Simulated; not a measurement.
**Ti2O: an axial (c/a) deformation path**

One table from this session's results is given with a row withheld; the runs are named, their logs left out.

Program: an electronic-structure code. Level of theory: DFT r2SCAN+U, scalar-relativistic, plane waves, PAW. These are calculated values, not measurements.

1 further run of the same task is left out (it didn't finish).

## The starting structure

The structure is trigonal, space group P-3m1 (No. 164). Conventional cell: a = 2.969 Å, b = 2.969 Å, c = 4.889 Å, α = 90.00°, β = 90.00°, γ = 120.00°. Ti (site symmetry 3m) is surrounded by 3 O at 2.17 Å. Around O (site symmetry -3m) lie 6 Ti at 2.17 Å.

Structure file:

```xyz
3
Lattice="2.9688 0.0000 0.0000 -1.4844 2.5711 0.0000 0.0000 0.0000 4.8887" Properties=species:S:1:pos:R:3 pbc="T T T"
Ti    1.4844    0.8570    1.3237
Ti    0.0000    1.7140    3.5651
O     0.0000    0.0000    0.0000
```

It is the result of an earlier relaxation at this level (volume 12.44 Å³/atom; gap on the mesh: none (metal)).

The first run:

Input file input.yaml:

```yaml
crystal:
  lattice:
    - [2.9688146634, 0.0, 0.0]
    - [-1.4844073317, 2.5710689176, 0.0]
    - [0.0, 0.0, 4.8887403664]
  atoms:
    - { symbol: Ti, position: [0.6666666667, 0.3333333333, 0.2707615601] }
    - { symbol: Ti, position: [0.3333333333, 0.6666666667, 0.7292384399] }
    - { symbol: O, position: [0.0, 0.0, 0.0] }
basis:
  ecutwfc: 500
kpoints:
  mp_grid: { grid: [24, 24, 12] }
hamiltonian:
  xc: r2scan
  hubbard: { sites: [{ species: Ti, l: d, u_eff: 4.0 }] }
scf:
  occupations: { method: gaussian, width: 0.15 }
output:
  forces: true
  stress: true
  eigenvalues: true
```

Launch:

```
$ dft run input.yaml --threads 1 --pin off --max-ram 2560MiB --backend cpu --events-out ev --progress --plain --runs-dir out
```

Steps of the session up to this table: The reference: the undisturbed cell on the scan's mesh; ρ = 0.850; Point ρ = 1.200; At ρ = 0.920; At ρ = 1.100; Point ρ = 0.960; ρ = 1.050; At ρ = 0.800; ρ = 1.300.

One table of the session follows, with a row left open; its other results are not shown here.

It belongs to the step «The scan collected». Collected from the runs (energy zero: the undisturbed cell):

| ρ | ΔE (meV/atom) | pressure (GPa) |
| --- | --- | --- |
| 0.800 | 330.3 | 3.3 |
| 0.850 | ? | ? |
| 0.920 | 46.7 | 0.6 |
| 0.960 | 11.1 | 0.2 |
| 1.000 | 0.0 | 0.0 |
| 1.050 | 14.8 | 0.2 |
| 1.100 | 55.0 | 0.6 |
| 1.200 | 187.8 | 1.7 |
| 1.300 | 371.8 | 2.6 |

Q: Estimate the row for ρ = 0.850 from the others.

Worked estimate for «ΔE (meV/atom)». A straight line through the neighbours (0.800, 330.3) and (0.920, 46.7) gives 330.3 + (46.7 − 330.3) × (0.850 − 0.800) / (0.920 − 0.800) = 212.1; a parabola fitted to 3 rows on both sides gives 179.9.

The run gave: ΔE (meV/atom): 178.1; pressure (GPa): 1.9. In «ΔE (meV/atom)» the line misses by +34.0 and the parabola by +1.8.

To keep in mind: Spin polarisation is off in the runs that give these values; a magnetic solution could lie lower. Warnings in the runs' records: filled band counts differ across k points.

Wall-clock times with 3 atoms in the input, where recorded: r2SCAN+U single point (9 runs), 41 to 51 s each on one thread of Intel Xeon Platinum 8559C (Emerald Rapids); r2SCAN+U cell relaxation, 2.2 min on one thread of Arm Neoverse V2. The times give a sense of scale, and aren't a controlled comparison. The hosts were shared, so the times are rough. The program was a development build.
